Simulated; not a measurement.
GaSb: pressure against volume scale

Results calculated with an electronic-structure code, not measured. Free energy against uniform scaling of the volume at fixed shape and fractions; periodic cell, basis, potentials, k mesh and filling as listed.

The cell before it is scaled or strained (space group Immm, No. 71):
```
cell vectors (Å)
  -1.5559     2.6750     2.8933
   1.5559    -2.6750     2.8933
   1.5559     2.6750    -2.8933
atoms (fractions of the cell vectors)
Ga  0.00000  0.00000  0.00000
Sb  0.50000  0.50000  0.00000
```

Settings of every row: functional PBEsol; dispersion none; potentials PAW; wave cutoff 500 eV; density cutoff 2000 eV; k mesh 8x8x8; k shift 0x0x0; occupations fermi dirac; smearing width 0.1 eV; spin none.

Limits: coarse k mesh, up to 40 meV an atom off; the cell comes from a prototype or a list of computed structures and needn't be the stable phase.

```csv
row,volume scale,V (Å³/atom),pressure (GPa),energy above lowest point (meV/atom)
1,0.94,22.639,?,?
2,0.96,23.121,-1,1.1
3,0.98,23.602,-2.11,5.8
4,1,24.084,-3.1,13.7
5,1.02,24.566,-3.97,24.4
6,1.04,25.047,-4.74,37.5
7,1.06,25.529,-5.42,52.8
```

Question: what pressure should row 1 give?

Worked fit of pressure. Take u = (V_r/V)^(2/3) − 1 with V_r = 24.325 Å³ an atom, which is twice the finite (Eulerian) strain; such expansions in the strain, on which the Birch-Murnaghan equation of state is built, carry the rest volume and the bulk modulus. The shown rows have u = 0.03442, 0.02032, 0.00666, -0.00655, -0.01931, -0.03169. Least squares give pressure = −3.548 + 66.2 × u + 226.7 × u² GPa; a straight line predicts inner rows, each left out in turn, worse (root mean square 0.095 against 0.0031 GPa). All shown rows lie on it to the printed digit. The withheld row has u = 0.04905, so the fit gives −3.548 + 66.2 × (0.04905) + 226.7 × (0.04905)² = 0.24 GPa.

The calculation gave 0.26 GPa. The fit lies 0.02 GPa (7.7 % of the value, 0.35 % of the column's range) below it; its largest miss of a shown row is 0.00 GPa. This row lies beyond the range of the fit.

The other values of row 1: energy above lowest point 0 meV/atom.

Timing: 7 timed runs behind this (inputs of 2 atoms) took 5.5 to 6.2 s of wall time each (median 5.7 s), on one thread of Arm Neoverse V1. The hosts were shared with other jobs. The program was a development build.
